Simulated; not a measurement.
**Step by step: Zr₃Al, 15 steps of 2.0 fs from 1200 K**

Theory: DFT, PBE, all-electron LAPW, scalar-relativistic.

Command: `dft run input.yaml --threads 2 --pin off --max-ram 6144MiB --backend cpu --events-out ev --progress --plain --runs-dir out` The run took 8.8 min on 2 threads of Arm Neoverse V2 (shared host), peak memory 0.5 GiB.

```yaml
crystal:
  lattice:
    - [4.3917, 0.0, 0.0]
    - [0.0, 4.3917, 0.0]
    - [0.0, 0.0, 4.3917]
  atoms:
    - { symbol: Zr, position: [0.0, 0.5, 0.5] }
    - { symbol: Zr, position: [0.5, 0.0, 0.5] }
    - { symbol: Zr, position: [0.5, 0.5, 0.0] }
    - { symbol: Al, position: [0.0, 0.0, 0.0] }
kpoints:
  mp_grid: { grid: [4, 4, 4] }
scf:
  occupations: { method: fermi_dirac, width: 0.08 }
hamiltonian:
  xc: pbe
  pseudopotentials: { kind: all_electron, lapw: { basis_error: 0.001 } }
output:
  forces: true
  stress: true
md:
  timestep: 2.0
  n_steps: 15
  ensemble: nve
  temperature: 1200
  initial_velocities: maxwell_boltzmann
  seed: 759154
```

Spin polarisation is left out, and whether a magnetic state lies lower isn't shown here.

The geometry is COD entry 1527791, unchecked; take it as a test cell.

Each frame lists Cartesian positions (Å) and forces (eV/Å). Free energies count from the first step, -300390.0865 eV.

Step 0 (t = 0.0 fs): E = 0.0 meV, T = 1200 K, conserved energy 0.0 meV

```
Zr    0.0000    2.1959    2.1959     0.000   0.000   0.000
Zr    2.1959    0.0000    2.1959     0.000   0.000   0.000
Zr    2.1959    2.1959    0.0000     0.000   0.000   0.000
Al    0.0000    0.0000    0.0000     0.000   0.000   0.000
```

Step 1 (t = 2.0 fs): E = +2.4 meV, T = 1194 K, conserved energy 0.0 meV

```
Zr   -0.0019    2.1997    2.1830     0.024  -0.042   0.130
Zr    2.1928    0.0015    2.2037     0.046  -0.018  -0.054
Zr    2.1960    2.1927    0.0021     0.018   0.020  -0.021
Al    0.0163   -0.0075    0.0098    -0.088   0.040  -0.055
```

Step 2 (t = 4.0 fs): E = +9.6 meV, T = 1175 K, conserved energy 0.0 meV

```
Zr   -0.0038    2.2035    2.1702     0.049  -0.084   0.260
Zr    2.1898    0.0030    2.2115     0.091  -0.036  -0.108
Zr    2.1961    2.1896    0.0043     0.035   0.040  -0.042
Al    0.0324   -0.0150    0.0194    -0.175   0.081  -0.110
```

Step 3 (t = 6.0 fs): E = +21.5 meV, T = 1145 K, conserved energy 0.0 meV

```
Zr   -0.0057    2.2073    2.1575     0.072  -0.127   0.389
Zr    2.1869    0.0045    2.2192     0.136  -0.054  -0.162
Zr    2.1962    2.1865    0.0064     0.052   0.060  -0.063
Al    0.0483   -0.0223    0.0290    -0.260   0.121  -0.164
```

Step 4 (t = 8.0 fs): E = +37.7 meV, T = 1103 K, conserved energy +0.1 meV

```
Zr   -0.0075    2.2111    2.1450     0.095  -0.169   0.517
Zr    2.1840    0.0060    2.2269     0.179  -0.071  -0.215
Zr    2.1964    2.1834    0.0084     0.069   0.080  -0.084
Al    0.0639   -0.0295    0.0382    -0.343   0.161  -0.218
```

Step 5 (t = 10.0 fs): E = +57.9 meV, T = 1051 K, conserved energy +0.1 meV

```
Zr   -0.0093    2.2147    2.1327     0.117  -0.212   0.643
Zr    2.1811    0.0074    2.2345     0.222  -0.088  -0.268
Zr    2.1965    2.1803    0.0105     0.084   0.099  -0.105
Al    0.0789   -0.0365    0.0472    -0.423   0.201  -0.270
```

Step 6 (t = 12.0 fs): E = +81.6 meV, T = 990 K, conserved energy +0.1 meV

```
Zr   -0.0111    2.2183    2.1207     0.138  -0.255   0.767
Zr    2.1784    0.0088    2.2420     0.263  -0.104  -0.319
Zr    2.1968    2.1773    0.0125     0.098   0.118  -0.127
Al    0.0934   -0.0431    0.0558    -0.499   0.241  -0.321
```

Step 7 (t = 14.0 fs): E = +108.3 meV, T = 921 K, conserved energy +0.2 meV

```
Zr   -0.0128    2.2218    2.1090     0.157  -0.297   0.888
Zr    2.1758    0.0102    2.2494     0.302  -0.119  -0.370
Zr    2.1970    2.1744    0.0144     0.110   0.137  -0.148
Al    0.1071   -0.0494    0.0639    -0.570   0.280  -0.370
```

Step 8 (t = 16.0 fs): E = +137.4 meV, T = 846 K, conserved energy +0.2 meV

```
Zr   -0.0144    2.2251    2.0977     0.175  -0.340   1.006
Zr    2.1733    0.0115    2.2566     0.339  -0.134  -0.420
Zr    2.1973    2.1715    0.0163     0.121   0.156  -0.169
Al    0.1200   -0.0553    0.0715    -0.636   0.318  -0.417
```

Step 9 (t = 18.0 fs): E = +168.3 meV, T = 767 K, conserved energy +0.2 meV

```
Zr   -0.0160    2.2283    2.0868     0.192  -0.382   1.121
Zr    2.1709    0.0127    2.2636     0.373  -0.148  -0.469
Zr    2.1977    2.1686    0.0181     0.131   0.174  -0.191
Al    0.1320   -0.0608    0.0785    -0.696   0.355  -0.461
```

Step 10 (t = 20.0 fs):

```
Zr   -0.0174    2.2313    2.0764
Zr    2.1688    0.0139    2.2704
Zr    2.1981    2.1659    0.0198
Al    0.1430   -0.0658    0.0849
```

Step 11 (t = 22.0 fs): E = +232.3 meV, T = 602 K, conserved energy +0.3 meV

```
Zr   -0.0188    2.2342    2.0665     0.220  -0.462   1.337
Zr    2.1667    0.0150    2.2770     0.434  -0.172  -0.567
Zr    2.1986    2.1632    0.0215     0.144   0.212  -0.231
Al    0.1529   -0.0701    0.0905    -0.798   0.423  -0.539
```

Step 12 (t = 24.0 fs): E = +264.0 meV, T = 520 K, conserved energy +0.4 meV

```
Zr   -0.0201    2.2369    2.0571     0.232  -0.500   1.437
Zr    2.1649    0.0161    2.2834     0.460  -0.183  -0.615
Zr    2.1991    2.1606    0.0230     0.147   0.230  -0.251
Al    0.1617   -0.0739    0.0954    -0.839   0.453  -0.572
```

Step 13 (t = 26.0 fs): E = +294.6 meV, T = 442 K, conserved energy +0.4 meV

```
Zr   -0.0213    2.2393    2.0484     0.242  -0.534   1.531
Zr    2.1633    0.0171    2.2895     0.483  -0.194  -0.662
Zr    2.1997    2.1581    0.0245     0.148   0.249  -0.269
Al    0.1693   -0.0771    0.0994    -0.874   0.479  -0.599
```

Step 14 (t = 28.0 fs): E = +323.3 meV, T = 368 K, conserved energy +0.5 meV

```
Zr   -0.0224    2.2415    2.0403     0.252  -0.565   1.617
Zr    2.1618    0.0180    2.2953     0.502  -0.203  -0.710
Zr    2.2003    2.1557    0.0258     0.147   0.268  -0.286
Al    0.1756   -0.0795    0.1026    -0.901   0.501  -0.621
```

Step 15 (t = 30.0 fs): E = +349.6 meV, T = 300 K, conserved energy +0.5 meV

```
Zr   -0.0234    2.2435    2.0329     0.260  -0.593   1.696
Zr    2.1606    0.0188    2.3008     0.518  -0.212  -0.756
Zr    2.2011    2.1535    0.0270     0.144   0.287  -0.302
Al    0.1807   -0.0813    0.1049    -0.922   0.518  -0.638
```

Q: Give the energy and forces of step 10.

A: E = +200.2 meV, T = 685 K, conserved energy +0.3 meV
```
Zr   -0.0174    2.2313    2.0764     0.207  -0.423   1.232
Zr    2.1688    0.0139    2.2704     0.405  -0.160  -0.518
Zr    2.1981    2.1659    0.0198     0.138   0.193  -0.211
Al    0.1430   -0.0658    0.0849    -0.750   0.390  -0.502
```

Q: What is the mean temperature over the last 8 frames?

A: 566 K; so short a run of so small a cell isn't equilibrated.
